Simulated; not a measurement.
## Pressure against volume: CaPb₃

Space group Pm-3m (No. 221). a = 4.891 Å, b = 4.891 Å, c = 4.891 Å, α = 90.00°, β = 90.00°, γ = 90.00°
| atom | site | symmetry | x | y | z |
| --- | --- | --- | --- | --- | --- |
| Ca | 1a | m-3m | 0.0000 | 0.0000 | 0.0000 |
| Pb | 3c | 4/mm.m | 0.0000 | 0.5000 | 0.5000 |

The runs use the primitive cell with vectors (4.891, 0.000, 0.000), (0.000, 4.891, 0.000), (0.000, 0.000, 4.891) Å, to which the k mesh refers.

The cell is COD entry 5910096, as deposited and not checked against the literature; nothing was relaxed. It is an old determination, and later ones may differ.

Spin–orbit coupling is left out, though it moves levels of the heavy atoms by tenths of an eV or more.

Methods: DFT, LDA, all-electron LAPW, scalar-relativistic; DFT, LDA, PAW with the program's default frozen-core files, scalar-relativistic.

For LAPW: a Γ-centred 7×7×7 k mesh, Fermi–Dirac smearing of 0.03 eV, basis error target 1 meV/atom, no spin polarisation. PAW takes a cutoff of 420 eV at this cell (files made with PBE, cores remade for this functional). The runs share mesh, smearing and spin set-up. Plane-wave (PAW) pressures include the program's estimate of the Pulay term.

The cell above is scaled evenly, with fractional coordinates and shape held.

Estimate the equilibrium volume and bulk modulus that all-electron LAPW gives for this fixed shape.

V0 = 27.63 Å³/atom, B0 = 48 GPa, B0′ = 4.6, from a third-order Birch–Murnaghan fit to these pressures:
```csv
V/V(cell),V (Å³/atom),"P, LAPW (GPa)","P, PAW (GPa)"
0.9400,27.495,0.24,0.24
0.9800,28.665,-1.60,-1.61
1.0000,29.250,-2.37,-2.37
1.0100,29.543,-2.72,-2.72
1.0400,30.420,-3.66,-3.66
```

PAW's V0 lies 0.00 % from the all-electron value and its B0 0.0 %. Symmetry fixes shape and coordinates here, so this is the relaxed modulus.

Time and hardware: 10 timed runs behind this (inputs of 4 atoms) needed 4.7 to 70 s of wall time each (median 25 s), on one thread of Intel Xeon Platinum 8488C (Sapphire Rapids). Launch command: `dft run input.yaml --threads 1 --pin off --max-ram 4096MiB --backend cpu --events-out ev --progress --plain --runs-dir out`. The hosts were shared, so the times are rough. The program was a development build.
